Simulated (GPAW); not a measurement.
Crystal: Mo.

```
Mo
1.0
    -1.58381    1.58381    1.58381
     1.58381   -1.58381    1.58381
     1.58381    1.58381   -1.58381
Mo
1
Direct
  0.00000 0.00000 0.00000
```

- Program: GPAW 26.7.0
- Task: relaxation of cell and atoms
- Functional: RPBE
- Dispersion: D4
- Potentials or basis: the program's PAW data sets (release 1.2.1) made for this functional
- Cutoff: 600 eV
- Basis: pw
- k mesh: 12 × 12 × 12
- Occupations: fermi-dirac, width 0.05 eV
- Spin: no spin polarisation

At the start: pressure -9.0 GPa; volume 15.89 Å³/atom.

Q: How do energy, volume and symmetry change on relaxing?

A: Over 6 steps the energy falls by 15.8 meV/atom and the volume is 15.34 Å³/atom (-3.4 %); space group Im-3m (No. 229, to 0.05 Å).

Step by step:
| step | energy change (eV) | largest force (eV/Å) | pressure (GPa) | volume (Å³) |
| --- | --- | --- | --- | --- |
| 1 | 0.0000 | 0.0000 | -8.97 | 15.89 |
| 2 | -0.0148 | 0.0000 | -2.33 | 15.47 |
| 3 | -0.0076 | 0.0000 | 7.14 | 14.96 |
| 4 | -0.0106 | 0.0000 | 5.64 | 15.04 |
| 5 | -0.0142 | 0.0000 | 3.02 | 15.17 |
| 6 | -0.0158 | 0.0000 | -0.09 | 15.34 |

Final structure:
```cif
data_structure
_symmetry_space_group_name_H-M 'P 1'
_symmetry_Int_Tables_number 1
_cell_length_a 2.7114
_cell_length_b 2.7114
_cell_length_c 2.7114
_cell_angle_alpha 109.471
_cell_angle_beta 109.471
_cell_angle_gamma 109.471
_cell_volume 15.34
loop_
_atom_site_label
_atom_site_type_symbol
_atom_site_fract_x
_atom_site_fract_y
_atom_site_fract_z
_atom_site_occupancy
Mo1 Mo 0.00000 0.00000 0.00000 1
```

Caveat: the real-space grid changes only in steps as the cell moves; pairwise dispersion overbinds metals, which lowers pressure and volume.

Cost: the RPBE+D4 cell relaxation behind this took 57 s on one thread of Arm Neoverse V1. The host was shared with other jobs, which can slow a run.
